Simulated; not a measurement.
Ag3SI (started from an entry of an open crystallographic database), relaxed with r2SCAN: 3 runs, each a calculation of independent-particle optics. It is trigonal, R3 (No. 146); a = 6.921 Å, c = 8.545 Å in the conventional setting, 23.63 Å³ an atom. Ag has 2 S at 2.54–2.58 Å and 2 I at 3.02–3.23 Å; S has 6 Ag at 2.54–2.58 Å; I has 6 Ag at 3.02–3.23 Å. Calculated for a static, non-magnetic cell.

```
Ag S I
1.0
     3.46030    1.99780    2.84840
    -3.46030    1.99780    2.84840
     0.00000   -3.99561    2.84840
Ag S I
3 1 1
Cartesian
  -1.2230 2.7605 4.0976
  -1.7792 -2.4394 4.0976
  3.0022 -0.3211 4.0976
  0.0000 0.0000 0.3071
  0.0000 0.0000 4.2247
```

On meshes this coarse, single peaks can be features of the mesh. No local fields, no excitons; the zone sum runs over the cells of the mesh, and ε∞ includes the bands left out of the spectrum. Up to four peaks are listed, those above 15 % of the tallest and inside the complete range; the four can differ from row to row.

```csv
functional,k mesh,broadening (eV),scissors (eV),range (eV),direct gap on the mesh before scissors (eV),ε∞ xx,ε∞ yy,ε∞ zz,complete up to (eV),tallest peaks of mean ε₂ (eV)
PBE,4×4×4,0.1,0.00,0–12,0.97,9.23,9.23,9.34,12.0,3.15 3.45 4.80 5.35
r2SCAN,4×4×4,0.1,0.00,0–12,1.41,7.58,7.58,7.72,12.0,5.25 5.75 6.30 6.50
PBE,4×4×4,0.1,1.05 (to HSE06),0–12,0.97,7.50,7.50,7.60,12.0,4.15 4.50 5.85 6.40
```

The fundamental gap is indirect (0.64 eV with PBE on 4×4×4); the table holds the direct one.

Spin-orbit coupling is left out, which matters wherever the heavy atoms make up the band edges.

Run times: 3 timed runs behind this (inputs of 5 atoms) took 69 to 92 s of wall time each, on 2 threads of AMD EPYC 7R13 (Zen 3). Launch command: `dft run input.yaml --threads 2 --pin off --max-ram 20275MiB --backend cpu --events-out ev --progress --plain --runs-dir out`. The hosts were shared, so the times are rough. The program was a development build.
